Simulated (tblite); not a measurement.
# GFN2-xTB (tblite) on PbS: a test of settings

Which settings matter? One reference run, then one change at a time; some changes are unwise on purpose.

Computed with tblite 0.8.0 (GFN2-xTB (tblite), atoms fixed, no spin polarisation, unless a step's input says otherwise).

## (1) The system as given

The structure is tetragonal, space group I4/mmm (No. 139). Conventional cell: a = 4.199 Å, b = 4.199 Å, c = 5.955 Å, α = 90.00°, β = 90.00°, γ = 90.00°. Pb (site symmetry 4/mmm) is surrounded by 6 S at 2.97 to 2.98 Å. S (site symmetry 4/mmm) has 6 Pb at 2.97 to 2.98 Å as nearest neighbours.

Structure file:

```cif
data_structure
_symmetry_space_group_name_H-M 'I4/mmm'
_symmetry_Int_Tables_number 139
_cell_length_a 4.1985
_cell_length_b 4.1985
_cell_length_c 5.9548
_cell_angle_alpha 90.000
_cell_angle_beta 90.000
_cell_angle_gamma 90.000
_cell_volume 104.97
loop_
_atom_site_label
_atom_site_type_symbol
_atom_site_symmetry_multiplicity
_atom_site_Wyckoff_symbol
_atom_site_fract_x
_atom_site_fract_y
_atom_site_fract_z
_atom_site_occupancy
Pb1 Pb 2 b 0.50000 0.50000 0.00000 1
S1 S 2 a 0.00000 0.00000 0.00000 1
```

## (2) The reference run

File run.py:

```python
import json
from ase import Atoms
from ase.build import make_supercell
from ase.units import Bohr, GPa, Hartree
from tblite.interface import Calculator

atoms = Atoms(['Pb', 'Pb', 'S', 'S'],
              cell=[[2.9546751, -2.96890496, 0.28856556], [2.9546751, 2.96890496, 0.28856556], [-0.58361003, 0.0, 5.92617206]],
              scaled_positions=[[0.7499848, 0.7499848, 0.75000237], [0.2500152, 0.2500152, 0.24999763], [0.250075096, 0.250075096, 0.750028174], [0.749924904, 0.749924904, 0.249971826]],
              pbc=True)
cluster = make_supercell(atoms, [[2, 0, 0], [0, 2, 0], [0, 0, 2]])
calc = Calculator('GFN2-xTB', cluster.numbers, cluster.positions / Bohr, lattice=cluster.cell[:] / Bohr, periodic=cluster.pbc)
calc.set('temperature', 0.02 / Hartree)
calc.set('max-iter', 150)
res = calc.singlepoint()
levels = res.get('orbital-energies') * Hartree
nv = round(res.get('orbital-occupations').sum() / 2)
cells = len(cluster) // len(atoms)
out = {'energy_per_cell': res.get('energy') * Hartree / cells, 'homo': levels[nv - 1], 'lumo': levels[nv],
       'stress': (-res.get('virial') * Hartree / cluster.get_volume() / GPa).tolist(), 'charges': res.get('charges')[:len(atoms)].tolist(), 'electrons': 2 * nv / cells}
json.dump(out, open('results.json', 'w'))
for key, value in out.items():
    print(key, value)
```

Launch:

```
python run.py
```

Standard output:

```text
------------------------------------------------------------
  cycle        total energy    energy error   density error
------------------------------------------------------------
      1     -89.41865886483  -8.9502414E+01   3.6910078E-01
      2     -90.29835991526  -8.7970105E-01   1.1478918E-01
      3     -90.39214959772  -9.3789682E-02   3.7996772E-02
      4     -90.37712836771   1.5021230E-02   4.7360711E-02
      5     -90.39580932781  -1.8680960E-02   1.3994650E-02
      6     -90.39736740974  -1.5580819E-03   4.8156765E-03
      7     -90.39758214004  -2.1473031E-04   7.5754344E-05
      8     -90.39758214500  -4.9546571E-09   5.1523819E-05
      9     -90.39758216096  -1.5963082E-08   1.9489380E-05
------------------------------------------------------------

 total:                                   1.519 sec
energy_per_cell -307.4804379814177
homo -9.466650484717837
lumo -8.700801167625615
stress [[1.0158499820112068, 4.76000519787836e-15, 0.5356160763465393], [4.734510473302188e-15, 1.0637341565748473, 1.682165878895422e-14], [0.5356160763465396, 1.687376936391665e-14, -4.183051280267331]]
charges [0.6809580987307797, 0.6809559965353142, -0.6809563543142538, -0.6809579113166343]
electrons 20.0
```

It took 2.2 s on 1 thread of Arm Neoverse V1, shared host; peak memory 0.095 GiB.

Gap 0.77 eV; pressure -0.7 GPa. The 32 atoms of the cluster fold only a few k-points onto the zone centre, so gap and energy may not be converged in the cluster's size.

## (3) Change: mixer-damping = 0.7

Edit run.py of step 2 so:

```diff
@@ -14,2 +14,3 @@
 calc.set('max-iter', 150)
+calc.set('mixer-damping', 0.7)
 res = calc.singlepoint()
```

Launch:

```
python run.py
```

Standard output:

```text
------------------------------------------------------------
  cycle        total energy    energy error   density error
------------------------------------------------------------
      1     -89.41865886483  -8.9502414E+01   3.6910078E-01
      2     -89.22673872655   1.9192014E-01   3.0406789E-01
      3     -90.28278479939  -1.0560461E+00   1.1774807E-01
      4     -90.39662210659  -1.1383731E-01   1.4029320E-02
      5     -90.39104543542   5.5766712E-03   2.6487808E-02
      6     -90.39742549683  -6.3800614E-03   4.4285550E-03
      7     -90.39758122218  -1.5572535E-04   3.8053616E-04
      8     -90.39758103221   1.8997764E-07   3.6317244E-04
      9     -90.39758166442  -6.3221029E-07   2.3699901E-04
     10     -90.39758214925  -4.8482859E-07   4.1257879E-05
     11     -90.39758216087  -1.1622461E-08   1.9852921E-05
------------------------------------------------------------

 total:                                   1.455 sec
energy_per_cell -307.48043798110547
homo -9.466500378015825
lumo -8.700921304936285
stress [[1.0155041879869933, 5.769934886405655e-15, 0.5356680425245202], [5.805164716441588e-15, 1.0633933412873853, -6.073825901771948e-17], [0.5356680425245205, -1.32382602268373e-16, -4.183918095390182]]
charges [0.6808808612025872, 0.6808825814035349, -0.6808814231672571, -0.6808823054588059]
electrons 20.0
```

Run time: 2.1 s. Hardware: 1 thread of Arm Neoverse V1, shared host; peak memory 0.096 GiB.

Against the reference run the gap moves by 0.00 eV and the energy by 0.0 meV/atom.

## (4) Change: accuracy = 10.0

Edit run.py of step 3 so:

```diff
@@ -14,3 +14,3 @@
 calc.set('max-iter', 150)
-calc.set('mixer-damping', 0.7)
+calc.set('accuracy', 10.0)
 res = calc.singlepoint()
```

Launch:

```
python run.py
```

Standard output:

```text
------------------------------------------------------------
  cycle        total energy    energy error   density error
------------------------------------------------------------
      1     -89.41865886020  -8.9502414E+01   3.6910078E-01
      2     -90.29835992305  -8.7970106E-01   1.1478919E-01
      3     -90.39214960527  -9.3789682E-02   3.7996772E-02
      4     -90.37712840960   1.5021196E-02   4.7360675E-02
      5     -90.39580933819  -1.8680929E-02   1.3994651E-02
      6     -90.39736742033  -1.5580821E-03   4.8156748E-03
      7     -90.39758215048  -2.1473015E-04   7.5753638E-05
      8     -90.39758215544  -4.9538471E-09   5.1523757E-05
------------------------------------------------------------

 total:                                   1.330 sec
energy_per_cell -307.4804379626334
homo -9.466335712084803
lumo -8.700940297412322
stress [[1.0152671911127378, -7.971166389799249e-15, 0.5357010386118891], [-7.955723682098944e-15, 1.0631592906323786, 3.42770749479291e-16], [0.5357010386118896, 4.2520070576534556e-16, -4.18448426321023]]
charges [0.6808303437361569, 0.6808312224810067, -0.6808311501754452, -0.6808305875327869]
electrons 20.0
```

It took 2 s on 1 thread of Arm Neoverse V1, shared host; peak memory 0.095 GiB.

Against the reference run the gap moves by 0.00 eV and the energy by 0.0 meV/atom.

## (5) Change: method = IPEA1-xTB

Edit run.py of step 4 so:

```diff
@@ -11,6 +11,5 @@
 cluster = make_supercell(atoms, [[2, 0, 0], [0, 2, 0], [0, 0, 2]])
-calc = Calculator('GFN2-xTB', cluster.numbers, cluster.positions / Bohr, lattice=cluster.cell[:] / Bohr, periodic=cluster.pbc)
+calc = Calculator('IPEA1-xTB', cluster.numbers, cluster.positions / Bohr, lattice=cluster.cell[:] / Bohr, periodic=cluster.pbc)
 calc.set('temperature', 0.02 / Hartree)
 calc.set('max-iter', 150)
-calc.set('accuracy', 10.0)
 res = calc.singlepoint()
```

Launch:

```
python run.py
```

Standard output:

```text
------------------------------------------------------------
  cycle        total energy    energy error   density error
------------------------------------------------------------
      1     -78.27632276546  -7.8032765E+01   8.5104429E-01
      2     -81.41425073404  -3.1379280E+00   2.3892795E-01
      3     -81.46818914480  -5.3938411E-02   2.0673829E-01
      4     -81.53277866782  -6.4589523E-02   1.5228804E-01
      5     -81.58997106303  -5.7192395E-02   9.3104341E-02
      6     -81.62054194997  -3.0570887E-02   3.4350747E-02
      7     -81.62376676971  -3.2248197E-03   1.9859879E-02
      8     -81.62509095402  -1.3241843E-03   8.5319850E-03
      9     -81.62535866690  -2.6771288E-04   2.8373821E-03
     10     -81.62539004343  -3.1376535E-05   6.8291240E-04
     11     -81.62539181849  -1.7750539E-06   1.8759807E-04
     12     -81.62539195093  -1.3244336E-07   5.8639894E-05
     13     -81.62539196497  -1.4039060E-08   4.0652650E-06
------------------------------------------------------------

 total:                                   0.433 sec
energy_per_cell -277.6425062686289
homo -6.684463047765451
lumo -6.674220156117696
stress [[-5.696500584520652, -3.020647966767044e-14, 1.3531191043190653], [-3.0219296281070494e-14, -5.202917851415961, -8.243861598748402e-14], [1.3531191043190722, -7.178089530182537e-14, -10.851079966006218]]
charges [0.5090673641547085, 0.5090665783183947, -0.5090666667481918, -0.5090671270713688]
electrons 20.0
```

Run time: 1.2 s. Hardware: 1 thread of Arm Neoverse V1, shared host; peak memory 0.099 GiB.

Totals of another method or basis aren't compared here.

## (6) Change: charge = -2.0

Edit run.py of step 5 so:

```diff
@@ -11,3 +11,3 @@
 cluster = make_supercell(atoms, [[2, 0, 0], [0, 2, 0], [0, 0, 2]])
-calc = Calculator('IPEA1-xTB', cluster.numbers, cluster.positions / Bohr, lattice=cluster.cell[:] / Bohr, periodic=cluster.pbc)
+calc = Calculator('GFN2-xTB', cluster.numbers, cluster.positions / Bohr, lattice=cluster.cell[:] / Bohr, charge=-2.0, periodic=cluster.pbc)
 calc.set('temperature', 0.02 / Hartree)
```

Launch:

```
python run.py
```

Standard output:

```text
------------------------------------------------------------
  cycle        total energy    energy error   density error
------------------------------------------------------------
      1     -90.09601706066  -9.0179772E+01   3.4837654E-01
      2     -90.87726203473  -7.8124497E-01   1.0938056E-01
      3     -90.96141008399  -8.4148049E-02   3.6373251E-02
      4     -90.94788955510   1.3520529E-02   4.4127669E-02
      5     -90.96390304635  -1.6013491E-02   1.2731934E-02
      6     -90.96521580589  -1.3127595E-03   3.7611400E-03
      7     -90.96534348238  -1.2767649E-04   1.1181660E-04
      8     -90.96534359237  -1.0999214E-07   2.8246416E-05
      9     -90.96534360868  -1.6307609E-08   1.6367955E-05
------------------------------------------------------------

 total:                                   1.479 sec
energy_per_cell -309.4116349718783
homo -6.663325651501325
lumo -6.663325643319491
stress [[1.718336072800982, -2.376474711581159e-12, 0.39047700947911984], [-2.376527880431316e-12, 1.7400308601417864, 2.7757972078262716e-12], [0.39047700947911984, 2.7757677294853654e-12, -3.237532283162602]]
charges [0.5914926402795893, 0.5914833102794692, -0.71648694451298, -0.7164891815549007]
electrons 20.25
```

Wall time 2.2 s (1 thread of Arm Neoverse V1, shared host); peak memory 0.095 GiB.

A charged periodic cell is another system, so nothing is compared.

## (7) Change: cluster = 1x1x1

Edit run.py of step 6 so:

```diff
@@ -10,4 +10,4 @@
               pbc=True)
-cluster = make_supercell(atoms, [[2, 0, 0], [0, 2, 0], [0, 0, 2]])
-calc = Calculator('GFN2-xTB', cluster.numbers, cluster.positions / Bohr, lattice=cluster.cell[:] / Bohr, charge=-2.0, periodic=cluster.pbc)
+cluster = make_supercell(atoms, [[1, 0, 0], [0, 1, 0], [0, 0, 1]])
+calc = Calculator('GFN2-xTB', cluster.numbers, cluster.positions / Bohr, lattice=cluster.cell[:] / Bohr, periodic=cluster.pbc)
 calc.set('temperature', 0.02 / Hartree)
```

Launch:

```
python run.py
```

Standard output:

```text
------------------------------------------------------------
  cycle        total energy    energy error   density error
------------------------------------------------------------
      1     -11.45400245477  -1.1464472E+01   5.4800559E-01
      2     -11.50383180365  -4.9829349E-02   4.0507417E-01
      3     -11.50580069588  -1.9688922E-03   1.4898109E-01
      4     -11.50766357126  -1.8628754E-03   2.3284234E-02
      5     -11.50789458989  -2.3101863E-04   6.6363575E-03
      6     -11.50791733741  -2.2747526E-05   4.6564974E-05
      7     -11.50791733737   4.4735771E-11   1.9875541E-05
------------------------------------------------------------

 total:                                   0.240 sec
energy_per_cell -313.1463810036083
homo -10.93207233978735
lumo -3.6468039776934305
stress [[-3.7673729193332197, -2.825611349257949e-15, 1.6741054689921402], [-2.3940981575325393e-15, -3.6091937819837328, -5.130630464548536e-14], [1.674105468992137, -5.073420231664179e-14, -20.548481981424246]]
charges [0.4531089304345324, 0.4531089304345306, -0.45310893043453426, -0.4531089304345409]
electrons 20.0
```

It took 0.91 s on 1 thread of Arm Neoverse V1, shared host; peak memory 0.091 GiB.

Against the reference run the gap moves by +6.52 eV and the energy by -1416.5 meV/atom. One cell at the zone centre alone can't describe the crystal.

## (8) Change: cluster = 3x3x3

Edit run.py of step 7 so:

```diff
@@ -10,3 +10,3 @@
               pbc=True)
-cluster = make_supercell(atoms, [[1, 0, 0], [0, 1, 0], [0, 0, 1]])
+cluster = make_supercell(atoms, [[3, 0, 0], [0, 3, 0], [0, 0, 3]])
 calc = Calculator('GFN2-xTB', cluster.numbers, cluster.positions / Bohr, lattice=cluster.cell[:] / Bohr, periodic=cluster.pbc)
```

Launch:

```
python run.py
```

Standard output:

```text
------------------------------------------------------------
  cycle        total energy    energy error   density error
------------------------------------------------------------
      1     -304.2449402297  -3.0452761E+02   3.2504393E-01
      2     -307.0044078465  -2.7594676E+00   5.7241453E-02
      3     -307.1003838902  -9.5976044E-02   1.1176249E-02
      4     -307.1018627925  -1.4789023E-03   9.6300623E-03
      5     -307.1046900493  -2.8272568E-03   9.9284677E-04
      6     -307.1047150662  -2.5016900E-05   5.2868579E-04
      7     -307.1047236203  -8.5541582E-06   6.6078163E-05
      8     -307.1047237503  -1.2993121E-07   1.1463573E-05
------------------------------------------------------------

 total:                                   5.684 sec
energy_per_cell -309.50908103239817
homo -10.151281747625147
lumo -7.07111287792123
stress [[-5.046487682563112, 1.5337824726575564e-15, 0.0674657125417127], [1.4989427299809876e-15, -5.045506393210784, 2.5782161465380762e-15], [0.06746571254171273, 2.6071050966918605e-15, -5.571246909854643]]
charges [0.5299009169619111, 0.5299018421003097, -0.5299002635842112, -0.5299008035229115]
electrons 20.0
```

Run time: 6.4 s. Hardware: 1 thread of Arm Neoverse V1, shared host; peak memory 0.16 GiB.

Against the reference run the gap moves by +2.31 eV and the energy by -507.2 meV/atom. Another cluster folds other k-points onto the zone centre, and changes which images the real-space sums reach.

## (9) What moved

| change | ends | gap (eV) | energy (meV/atom) | pressure (GPa) | time |
| --- | --- | --- | --- | --- | --- |
| none | converged | 0.77 | 0 | -0.7 | 2.2 s |
| mixer-damping = 0.7 | converged | 0.00 | 0.0 | 0.0 | 2.1 s |
| accuracy = 10.0 | converged | 0.00 | 0.0 | 0.0 | 2 s |
| method = IPEA1-xTB | converged | -0.76 | – | -6.5 | 1.2 s |
| charge = -2.0 | converged | – | – | – | 2.2 s |
| cluster = 1x1x1 | converged | +6.52 | -1416.5 | -8.6 | 0.91 s |
| cluster = 3x3x3 | converged | +2.31 | -507.2 | -4.5 | 6.4 s |

The first row holds values, the others changes from it. Keys are the program's: temperature in eV (tblite) or K (CP2K), cutoffs in Ry, CUTOFP in Å. Among the numerical settings, cluster = 1x1x1 moves the energy most (-1416.5 meV/atom). The changed runs test settings; they are no properties of the crystal.
